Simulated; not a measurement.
# SnP: properties at the relaxed cell

The task here is to estimate one member of a computed series from the others.

Method: DFT PBE, scalar-relativistic, plane waves, PAW.

### The starting structure

The structure is cubic, space group Fm-3m (No. 225). Conventional cell: a = 5.591 Å, b = 5.591 Å, c = 5.591 Å, α = 90.00°, β = 90.00°, γ = 90.00°. Sn (site symmetry m-3m) is surrounded by 6 P at 2.80 Å. Around P (site symmetry m-3m) lie 6 Sn at 2.80 Å.

As a file:

```
CELL_PARAMETERS angstrom
0.00000 2.79565 2.79565
2.79565 0.00000 2.79565
2.79565 2.79565 0.00000
ATOMIC_POSITIONS crystal
Sn 0.50000 0.50000 0.50000
P 0.00000 0.00000 0.00000
```

It goes back to an entry of the Materials Project, which need not be the stable form.

It is the result of an earlier relaxation at this level (volume 21.85 Å³/atom; gap on the mesh: none (metal)).

The first run:

Contents of input.yaml:

```yaml
crystal:
  lattice:
    - [0.0, 2.7956461803, 2.7956461803]
    - [2.7956461803, 0.0, 2.7956461803]
    - [2.7956461803, 2.7956461803, 0.0]
  atoms:
    - { symbol: Sn, position: [0.5, 0.5, 0.5] }
    - { symbol: P, position: [0.0, 0.0, 0.0] }
basis:
  ecutwfc: 420
kpoints:
  mp_grid: { grid: [14, 14, 14] }
  band_path:
    path:
      - [[0.0, 0.0, 0.0], [0.5, 0.0, 0.5], [0.625, 0.25, 0.625]]
      - [[0.375, 0.375, 0.75], [0.0, 0.0, 0.0], [0.5, 0.5, 0.5], [0.5, 0.25, 0.75], [0.5, 0.0, 0.5]]
    npoints: 14
hamiltonian:
  xc: pbe
scf:
  occupations: { method: gaussian, width: 0.1 }
  n_extra_bands: 6
output:
  forces: true
  stress: true
  eigenvalues: true
  populations: true
  dos: { projected: true, de: 0.02, nscf_kmesh: { grid: [21, 21, 21] } }
  bader: true
  write_density: true
  write_potential: true
  elf: true
  volumetric_format: npy
```

Started as:

```bash
$ dft run input.yaml --threads 1 --pin off --max-ram 2560MiB --backend cpu --events-out ev --progress --plain --runs-dir out
```

Steps of the session up to this table: Static run: bands, density of states and charges; The cell as listed, for comparison; Volume × 0.97; Point at V/V0 = 1.03; Point at V/V0 = 0.94; Volume × 1.06; Point at V/V0 = 0.91; Point at V/V0 = 1.10; The cell scaled to 0.88 of its volume.

One of the session's tables, all rows but one given; the rest of the session is left out.

It belongs to the step «Energy against volume». 

```
volume (Å³/atom)  energy above the lowest point (meV/atom)  pressure (GPa)
          19.228                                      91.7           12.69
          19.883                                      48.3            8.64
          20.539                                         ?               ?
          21.194                                       4.6            2.38
          21.850                                       0.0           -0.03
          22.505                                       4.4           -2.04
          23.161                                      16.3           -3.74
          24.035                                      41.9           -5.59
```

**Question.** Estimate the row for volume (Å³/atom) = 20.539.

Worked estimate for «energy above the lowest point (meV/atom)». A straight line through the neighbours (19.883, 48.3) and (21.194, 4.6) gives 48.3 + (4.6 − 48.3) × (20.539 − 19.883) / (21.194 − 19.883) = 26.4; a parabola fitted to 4 rows on both sides gives 20.0.

The run gave: energy above the lowest point (meV/atom): 20.1; pressure (GPa): 5.25. In «energy above the lowest point (meV/atom)» the line misses by +6.3 and the parabola by -0.1.

Wall time of the runs with 2 atoms in the input, where recorded: PBE single point (9 runs), 3.9 to 31 s each; PBE cell relaxation, 21 s. They ran on one thread of Intel Xeon Platinum 8259CL (Skylake/Cascade Lake), where recorded. The times give a sense of scale, and aren't a controlled comparison. Some hosts were shared, and the program was a development build.
